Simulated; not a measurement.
Crystal: NaFeAs.

```
CELL_PARAMETERS angstrom
3.87677 0.00000 0.00000
0.00000 3.87677 0.00000
0.00000 0.00000 7.32217
ATOMIC_POSITIONS crystal
As 0.00000 0.50000 0.78628
As 0.50000 0.00000 0.21372
Fe 0.50000 0.50000 0.00000
Fe 0.00000 0.00000 0.00000
Na 0.50000 0.00000 0.64282
Na 0.00000 0.50000 0.35718
```

The cell is a database's computed one.

Base run:

```yaml
Program: an electronic-structure code
Functional: BLYP
Potentials_or_basis: built-in PAW
Cutoff: "420 eV (not typed: the program's choice for these potentials)"
k_mesh: 7 × 7 × 4
Occupations: fermi-dirac, width 0.05 eV
Spin: collinear spin, ferromagnetic start
Starting_moments: "[0.0, 0.0, 3.0, 3.0, 0.0, 0.0] μB"
```

Its results: band gap on the k mesh none (metal or under the smearing width); pressure 0.4 GPa; net moment 4.02 μB per cell; site moments As -0.06; Fe +2.02; Na +0.01 μB; largest force 0.278 eV/Å.

Problem. The run is repeated on the same cell with these changes: functional from BLYP to PBE; occupations from fermi-dirac, width 0.05 eV to gaussian, width 0.012 eV. What comes out?

Solution. Band gap on the k mesh none (metal or under the smearing width); pressure -2.1 GPa; net moment 4.54 μB per cell; site moments As -0.06; Fe +2.28; Na +0.01 μB; largest force 0.464 eV/Å.

Caveats: only a ferromagnetic start was run, and an antiferromagnetic order may lie lower in energy; the PAW data sets come from PBE, with cores solved anew for the run's functional, which leaves a small shift of forces and pressure (some runs).

Wall-clock times with 6 atoms in the input: PBE single point, 8.7 s; BLYP band structure, 22 s. They ran on 2 threads of Intel Xeon 6975P-C (Granite Rapids). Launch command: `dft run input.yaml --threads 2 --pin off --max-ram 5632MiB --backend cpu --events-out ev --progress --plain --runs-dir out`. The times give a sense of scale, and aren't a controlled comparison. The hosts were shared with other jobs. The program was a development build.
